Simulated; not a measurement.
Geometry optimisation: input, command and trajectory.

```yaml
crystal:
  lattice:
    - [5.1323855369, -4.0113657582, 0.0161710858]
    - [5.1323855369, 4.0113657582, 0.0161710858]
    - [-3.9193577272, 0.0, 5.05485003]
  atoms:
    - { symbol: Sr, position: [0.1725141088, 0.2346077467, 0.9142306368] }
    - { symbol: Sr, position: [0.7653922533, 0.8274858912, 0.0857693632] }
    - { symbol: B, position: [0.6784172923, 0.174960248, 0.7456948101] }
    - { symbol: B, position: [0.825039752, 0.3215827077, 0.2543051899] }
    - { symbol: B, position: [0.5838016316, 0.4161983684, 0.5] }
    - { symbol: B, position: [0.2666405831, 0.2679885313, 0.5080712679] }
    - { symbol: B, position: [0.7320114687, 0.7333594169, 0.4919287321] }
    - { symbol: H, position: [0.243343228, 0.756656772, 0.0] }
    - { symbol: H, position: [0.2649064432, 0.7066711319, 0.7153034191] }
    - { symbol: H, position: [0.2933288681, 0.7350935568, 0.2846965809] }
    - { symbol: O, position: [0.038100829, 0.2513412317, 0.4517982583] }
    - { symbol: O, position: [0.7486587683, 0.961899171, 0.5482017417] }
    - { symbol: O, position: [0.4276037168, 0.1704003565, 0.6752128662] }
    - { symbol: O, position: [0.8295996435, 0.5723962832, 0.3247871338] }
    - { symbol: O, position: [0.8305055763, 0.1694944237, 0.0] }
    - { symbol: O, position: [0.3127730838, 0.8244966869, 0.8973386839] }
    - { symbol: O, position: [0.1755033131, 0.6872269162, 0.1026613161] }
    - { symbol: O, position: [0.7299806382, 0.3769445588, 0.7367754612] }
    - { symbol: O, position: [0.6230554412, 0.2700193618, 0.2632245388] }
    - { symbol: O, position: [0.3303033714, 0.3838200107, 0.4169924354] }
    - { symbol: O, position: [0.6161799893, 0.6696966286, 0.5830075646] }
basis:
  ecutwfc: 420
kpoints:
  mp_grid: { grid: [4, 4, 4] }
hamiltonian:
  xc: pbe
  dispersion: d3bj
scf:
  occupations: { method: gaussian, width: 0.02 }
output:
  forces: true
  stress: true
  eigenvalues: true
  write_density: true
  write_potential: true
  elf: true
  volumetric_format: npy
relax:
  adjacent_minimum: "off"
  f_tol: 0.02
  max_steps: 70
  cell: { stress_tol: 0.1 }
```

```bash
dft run input.yaml --threads 4 --pin off --max-ram 9216MiB --backend cpu --events-out ev --progress --plain --runs-dir out
```

These are results of an electronic-structure code, DFT PBE+D3(BJ), scalar-relativistic, plane waves, PAW, not measurements.

Of 6 frames 6 are shown, positions in Å and forces in eV/Å; the SCF threshold varies from step to step. Steps run on the plane waves of an earlier cell, with a Pulay correction in the pressure. The basis is chosen afresh for the last frame, the zero of the energies, and can be on the way; energy and pressure step there, also at an unchanged geometry. The mark taken_back stands on steps that the optimiser undid.

```xyz
21
Lattice="5.1324 -4.0114 0.0162 5.1324 4.0114 0.0162 -3.9194 0.0000 5.0549" Properties=species:S:1:pos:R:3:forces:R:3 pbc="T T T" step=1 free_energy_over_end_meV_per_atom=0.02 pressure_GPa=0.07
Sr   -1.4937    0.2491    4.6279   -0.0060   -0.0090    0.0010
Sr    7.8391    0.2491    0.4593    0.0060   -0.0090   -0.0010
B     1.4572   -2.0196    3.7832    0.0150   -0.0180   -0.0070
B     4.8882   -2.0196    1.3040   -0.0150   -0.0180    0.0070
B     3.1727   -0.6723    2.5436    0.0000    0.0300    0.0000
B     0.7526    0.0054    2.5769    0.0320   -0.0220    0.0120
B     5.5928    0.0054    2.5103   -0.0320   -0.0220   -0.0120
H     5.1324    2.0591    0.0162    0.0000    0.0160    0.0000
H     2.1830    1.7721    3.6315   -0.0030    0.0020   -0.0340
H     4.1624    1.7721    1.4557    0.0030    0.0020    0.0340
O    -0.2852    0.8554    2.2885   -0.0110    0.0130    0.0020
O     6.6306    0.8554    2.7987    0.0110    0.0130   -0.0020
O     0.4228   -1.0317    3.4228   -0.0290    0.0100   -0.0140
O     5.9226   -1.0317    1.6644    0.0290    0.0100    0.0140
O     5.1324   -2.6516    0.0162    0.0000    0.0220    0.0000
O     2.3199    2.0527    4.5543   -0.0030    0.0000    0.0320
O     4.0255    2.0527    0.5329    0.0030    0.0000   -0.0320
O     2.7935   -1.4162    3.7422   -0.0010   -0.0100    0.0030
O     3.5519   -1.4162    1.3450    0.0010   -0.0100   -0.0030
O     2.0308    0.2147    2.1194    0.0000   -0.0010   -0.0140
O     4.3146    0.2147    2.9678    0.0000   -0.0010    0.0140
21
Lattice="5.1329 -4.0116 0.0164 5.1329 4.0116 0.0164 -3.9195 0.0000 5.0568" Properties=species:S:1:pos:R:3:forces:R:3 pbc="T T T" step=2 free_energy_over_end_meV_per_atom=0.04 pressure_GPa=0.00
Sr   -1.4949    0.2453    4.6305    0.0120    0.0100    0.0120
Sr    7.8411    0.2453    0.4591   -0.0120    0.0100   -0.0120
B     1.4572   -2.0215    3.7843    0.0210   -0.0150   -0.0050
B     4.8890   -2.0215    1.3053   -0.0210   -0.0150    0.0050
B     3.1731   -0.6737    2.5448    0.0000    0.0280    0.0000
B     0.7532    0.0032    2.5776    0.0370   -0.0060    0.0100
B     5.5931    0.0032    2.5121   -0.0370   -0.0060   -0.0100
H     5.1329    2.0599    0.0164    0.0000    0.0050    0.0000
H     2.1797    1.7902    3.6268    0.0000   -0.0150    0.0100
H     4.1665    1.7902    1.4628    0.0000   -0.0150   -0.0100
O    -0.2849    0.8534    2.2892   -0.0100    0.0070   -0.0040
O     6.6311    0.8534    2.8004    0.0100    0.0070    0.0040
O     0.4223   -1.0342    3.4226   -0.0260    0.0040   -0.0090
O     5.9239   -1.0342    1.6670    0.0260    0.0040    0.0090
O     5.1329   -2.6520    0.0164    0.0000    0.0120    0.0000
O     2.3197    2.0516    4.5556   -0.0030    0.0070   -0.0060
O     4.0265    2.0516    0.5340    0.0030    0.0070    0.0060
O     2.7936   -1.4182    3.7431   -0.0050   -0.0100    0.0080
O     3.5527   -1.4182    1.3465    0.0050   -0.0100   -0.0080
O     2.0312    0.2126    2.1197   -0.0080   -0.0070   -0.0110
O     4.3150    0.2126    2.9699    0.0080   -0.0070    0.0110
21
Lattice="5.1322 -4.0123 0.0157 5.1322 4.0123 0.0157 -3.9197 0.0000 5.0571" Properties=species:S:1:pos:R:3:forces:R:3 pbc="T T T" step=3 free_energy_over_end_meV_per_atom=0.02 pressure_GPa=0.00
Sr   -1.4937    0.2473    4.6310    0.0020    0.0030    0.0010
Sr    7.8384    0.2473    0.4575   -0.0020    0.0030   -0.0010
B     1.4566   -2.0218    3.7838    0.0150   -0.0170   -0.0040
B     4.8881   -2.0218    1.3046   -0.0150   -0.0170    0.0040
B     3.1724   -0.6739    2.5442    0.0000    0.0190    0.0000
B     0.7527    0.0033    2.5773    0.0200   -0.0120    0.0030
B     5.5920    0.0033    2.5111   -0.0200   -0.0120   -0.0030
H     5.1322    2.0630    0.0157    0.0000    0.0060    0.0000
H     2.1797    1.7843    3.6288    0.0000   -0.0020    0.0000
H     4.1651    1.7843    1.4596    0.0000   -0.0020    0.0000
O    -0.2853    0.8537    2.2891   -0.0040    0.0090    0.0000
O     6.6300    0.8537    2.7994    0.0040    0.0090    0.0000
O     0.4215   -1.0345    3.4219   -0.0200    0.0070   -0.0050
O     5.9232   -1.0345    1.6666    0.0200    0.0070    0.0050
O     5.1322   -2.6522    0.0157    0.0000    0.0160    0.0000
O     2.3188    2.0546    4.5551   -0.0020   -0.0030   -0.0010
O     4.0259    2.0546    0.5334    0.0020   -0.0030    0.0010
O     2.7928   -1.4184    3.7426   -0.0040   -0.0050    0.0050
O     3.5519   -1.4184    1.3458    0.0040   -0.0050   -0.0050
O     2.0306    0.2124    2.1191   -0.0010   -0.0020   -0.0070
O     4.3142    0.2124    2.9694    0.0010   -0.0020    0.0070
21
Lattice="5.1282 -4.0175 0.0134 5.1282 4.0175 0.0134 -3.9189 0.0000 5.0610" Properties=species:S:1:pos:R:3:forces:R:3 pbc="T T T" step=4 free_energy_over_end_meV_per_atom=0.09 pressure_GPa=-0.07 taken_back
Sr   -1.4962    0.2446    4.6349    0.0090    0.0180   -0.0090
Sr    7.8337    0.2446    0.4529   -0.0090    0.0180    0.0090
B     1.4534   -2.0249    3.7840    0.0010    0.0110   -0.0090
B     4.8841   -2.0249    1.3039   -0.0010    0.0110    0.0090
B     3.1688   -0.6758    2.5439    0.0000   -0.0190    0.0000
B     0.7520    0.0045    2.5804   -0.0400   -0.0320   -0.0250
B     5.5855    0.0045    2.5075    0.0400   -0.0320    0.0250
H     5.1282    2.0689    0.0134    0.0000   -0.0060    0.0000
H     2.1783    1.7869    3.6329   -0.0080    0.0000   -0.0150
H     4.1592    1.7869    1.4549    0.0080    0.0000    0.0150
O    -0.2855    0.8563    2.2911    0.0160    0.0010   -0.0020
O     6.6230    0.8563    2.7968   -0.0160    0.0010    0.0020
O     0.4176   -1.0358    3.4212    0.0080    0.0070    0.0060
O     5.9200   -1.0358    1.6666   -0.0080    0.0070   -0.0060
O     5.1282   -2.6531    0.0134    0.0000   -0.0050    0.0000
O     2.3155    2.0591    4.5585    0.0150   -0.0100   -0.0010
O     4.0220    2.0591    0.5293   -0.0150   -0.0100    0.0010
O     2.7890   -1.4211    3.7427   -0.0020    0.0060   -0.0050
O     3.5485   -1.4211    1.3452    0.0020    0.0060    0.0050
O     2.0282    0.2100    2.1182    0.0120    0.0150    0.0040
O     4.3094    0.2100    2.9696   -0.0120    0.0150   -0.0040
21
Lattice="5.1311 -4.0137 0.0147 5.1311 4.0137 0.0147 -3.9198 0.0000 5.0578" Properties=species:S:1:pos:R:3:forces:R:3 pbc="T T T" step=5 free_energy_over_end_meV_per_atom=0.03 pressure_GPa=-0.01
Sr   -1.4940    0.2475    4.6313    0.0020    0.0040   -0.0020
Sr    7.8363    0.2475    0.4559   -0.0020    0.0040    0.0020
B     1.4555   -2.0226    3.7831    0.0070   -0.0090   -0.0030
B     4.8868   -2.0226    1.3041   -0.0070   -0.0090    0.0030
B     3.1712   -0.6742    2.5436    0.0000    0.0060    0.0000
B     0.7520    0.0029    2.5766    0.0060   -0.0090    0.0030
B     5.5903    0.0029    2.5106   -0.0060   -0.0090   -0.0030
H     5.1311    2.0651    0.0147    0.0000    0.0020    0.0000
H     2.1778    1.7845    3.6285    0.0000    0.0010    0.0000
H     4.1645    1.7845    1.4587    0.0000    0.0010    0.0000
O    -0.2856    0.8543    2.2890    0.0000    0.0040    0.0000
O     6.6280    0.8543    2.7982    0.0000    0.0040    0.0000
O     0.4200   -1.0352    3.4205   -0.0100    0.0030   -0.0020
O     5.9224   -1.0352    1.6668    0.0100    0.0030    0.0020
O     5.1311   -2.6521    0.0147    0.0000    0.0090    0.0000
O     2.3172    2.0560    4.5544    0.0020   -0.0040   -0.0020
O     4.0251    2.0560    0.5328   -0.0020   -0.0040    0.0020
O     2.7914   -1.4189    3.7421   -0.0020    0.0000    0.0010
O     3.5510   -1.4189    1.3452    0.0020    0.0000   -0.0010
O     2.0297    0.2116    2.1180    0.0000    0.0020   -0.0030
O     4.3127    0.2116    2.9693    0.0000    0.0020    0.0030
21
Lattice="5.1311 -4.0137 0.0147 5.1311 4.0137 0.0147 -3.9198 0.0000 5.0578" Properties=species:S:1:pos:R:3:forces:R:3 pbc="T T T" step=6 free_energy_over_end_meV_per_atom=0.00 pressure_GPa=0.00
Sr   -1.4940    0.2475    4.6313    0.0020    0.0040   -0.0020
Sr    7.8363    0.2475    0.4559   -0.0020    0.0040    0.0020
B     1.4555   -2.0226    3.7831    0.0070   -0.0090   -0.0030
B     4.8868   -2.0226    1.3041   -0.0070   -0.0090    0.0030
B     3.1712   -0.6742    2.5436    0.0000    0.0060    0.0000
B     0.7520    0.0029    2.5766    0.0060   -0.0090    0.0030
B     5.5903    0.0029    2.5106   -0.0060   -0.0090   -0.0030
H     5.1311    2.0651    0.0147    0.0000    0.0020    0.0000
H     2.1778    1.7845    3.6285    0.0000    0.0010    0.0000
H     4.1645    1.7845    1.4587    0.0000    0.0010    0.0000
O    -0.2856    0.8543    2.2890    0.0000    0.0040    0.0000
O     6.6280    0.8543    2.7982    0.0000    0.0040    0.0000
O     0.4200   -1.0352    3.4205   -0.0100    0.0030   -0.0020
O     5.9224   -1.0352    1.6668    0.0100    0.0030    0.0020
O     5.1311   -2.6521    0.0147    0.0000    0.0090    0.0000
O     2.3172    2.0560    4.5544    0.0020   -0.0040   -0.0020
O     4.0251    2.0560    0.5328   -0.0020   -0.0040    0.0020
O     2.7914   -1.4189    3.7421   -0.0020    0.0000    0.0010
O     3.5510   -1.4189    1.3452    0.0020    0.0000   -0.0010
O     2.0297    0.2116    2.1180    0.0000    0.0020   -0.0030
O     4.3127    0.2116    2.9693    0.0000    0.0020    0.0030
```

Time: 29 s on 4 threads of AMD EPYC 9R45 96-Core Processor (Zen 5), with other jobs on the host, peak memory 0.86 GiB.